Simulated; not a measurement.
The system is LiO.

```
O Li
1.0
     2.67161    0.00000    0.00000
     0.00000    2.67161    0.00000
     0.00000    0.00000    2.13188
O Li
1 1
Direct
  0.50000 0.50000 0.50000
  0.00000 0.00000 0.00000
```

The cell comes from a database or a generator and needn't be the stable form of this composition.

Base run:

* Program: an electronic-structure code
* Functional: LDA
* Potentials or basis: built-in PAW
* Cutoff: 420 eV (not typed: the program's choice for these potentials)
* k mesh: 10 × 10 × 12
* Occupations: fermi-dirac, width 0.05 eV
* Spin: no spin polarisation

Its results: band gap on the k mesh none (metal or under the smearing width); pressure -10.9 GPa.

Problem. The run is repeated on the same cell with these changes: functional from LDA to PBEsol. What comes out?

Solution. Band gap on the k mesh none (metal or under the smearing width); pressure -5.6 GPa.

PBEsol binds less tightly than LDA, so the same cell stands under more pressure.

Caveats: an odd number of electrons without spin polarisation forces a metal; a magnetic or distorted state may lie lower; the PAW data sets come from PBE, with cores solved anew for the run's functional, which leaves a small shift of forces and pressure.

Wall time of the runs with 2 atoms in the input: LDA band structure, 1.8 s; PBEsol band structure, 2.2 s. They ran on one thread of Intel Xeon at 2.3 GHz. This isn't a like-for-like benchmark. The hosts were shared with other jobs. The program was a development build.
